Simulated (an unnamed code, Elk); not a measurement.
Files that Elk wrote for Hf, in atomic units. The calculation used DFT, PBE, all-electron APW+lo, Dirac cores, scalar-relativistic bands (Elk 11.2.3 with local patches).

```
CELL_PARAMETERS angstrom
-1.76749 1.76749 1.76749
1.76749 -1.76749 1.76749
1.76749 1.76749 -1.76749
ATOMIC_POSITIONS crystal
Hf 0.00000 0.00000 0.00000
```

Structure from Materials Project entry mp-100 (possibly hypothetical), not relaxed further.

Sampling and basis: a Γ-centred 13×13×13 k mesh, Fermi–Dirac smearing of 0.0816 eV, R·Kmax = 8 on the mean sphere radius, lmax = 10, no spin polarisation; the unnamed code's LAPW agrees with Elk's plain run of this crystal in finding no gap (where the two part, Elk's levels and gaps are left out).

LINENGY.OUT

```
Species : 1 (Hf), atom : 1
 APW functions :
  l = 0, energy derivative = 0 :   0.1500000000    
  l = 1, energy derivative = 0 :   0.1500000000    
  l = 2, energy derivative = 0 :   0.1500000000    
  l = 3, energy derivative = 0 :   0.1500000000    
  l = 4, energy derivative = 0 :   0.1500000000    
  l = 5, energy derivative = 0 :   0.1500000000    
  l = 6, energy derivative = 0 :   0.1500000000    
  l = 7, energy derivative = 0 :   0.1500000000    
  l = 8, energy derivative = 0 :   0.1500000000    
  l = 9, energy derivative = 0 :   0.1500000000    
  l = 10, energy derivative = 0 :   0.1500000000    
 local-orbital functions :
  l.o. = 1, l = 0, energy derivative = 0 :   0.1500000000    
  l.o. = 1, l = 0, energy derivative = 1 :   0.1500000000    
  l.o. = 2, l = 1, energy derivative = 0 :   0.1500000000    
  l.o. = 2, l = 1, energy derivative = 1 :   0.1500000000    
  l.o. = 3, l = 2, energy derivative = 0 :   0.1500000000    
  l.o. = 3, l = 2, energy derivative = 1 :   0.1500000000    
  l.o. = 4, l = 3, energy derivative = 0 :   0.1500000000    
  l.o. = 4, l = 3, energy derivative = 1 :   0.1500000000    
  l.o. = 5, l = 3, energy derivative = 0 :   0.1500000000    
  l.o. = 5, l = 3, energy derivative = 0 :  -0.7951040801E-01
  l.o. = 6, l = 0, energy derivative = 0 :   0.1500000000    
  l.o. = 6, l = 0, energy derivative = 0 :   -1.918264522    
  l.o. = 7, l = 1, energy derivative = 0 :   0.1500000000    
  l.o. = 7, l = 1, energy derivative = 0 :  -0.7619408082    
  l.o. = 8, l = 3, energy derivative = 0 :   0.1500000000    
  l.o. = 8, l = 3, energy derivative = 1 :   0.1500000000    
  l.o. = 8, l = 3, energy derivative = 2 :   0.1500000000
```

EVALCORE.OUT

```
Species :    1 (Hf), atom :    1
 n =  1, l =  0, k =  1 :   -2395.598748    
 n =  2, l =  0, k =  1 :   -408.9887215    
 n =  2, l =  1, k =  1 :   -390.5542138    
 n =  2, l =  1, k =  2 :   -346.7493467    
 n =  3, l =  0, k =  1 :   -92.77462986    
 n =  3, l =  1, k =  1 :   -84.61057316    
 n =  3, l =  1, k =  2 :   -75.22239683    
 n =  3, l =  2, k =  2 :   -61.42139765    
 n =  3, l =  2, k =  3 :   -59.37407895    
 n =  4, l =  0, k =  1 :   -18.26296226    
 n =  4, l =  1, k =  1 :   -14.91911131    
 n =  4, l =  1, k =  2 :   -12.77076253    
 n =  4, l =  2, k =  2 :   -7.279808647    
 n =  4, l =  2, k =  3 :   -6.886372429
```

Q: The reference level, the Fermi level, lies at 0.34030 Ha. How far below it, in eV, is the 3d5/2 level of the first atom?

A: 1624.9 eV.

Wall times: unnamed code, 14 s, on one thread (processor not recorded). The unnamed code was a development build.
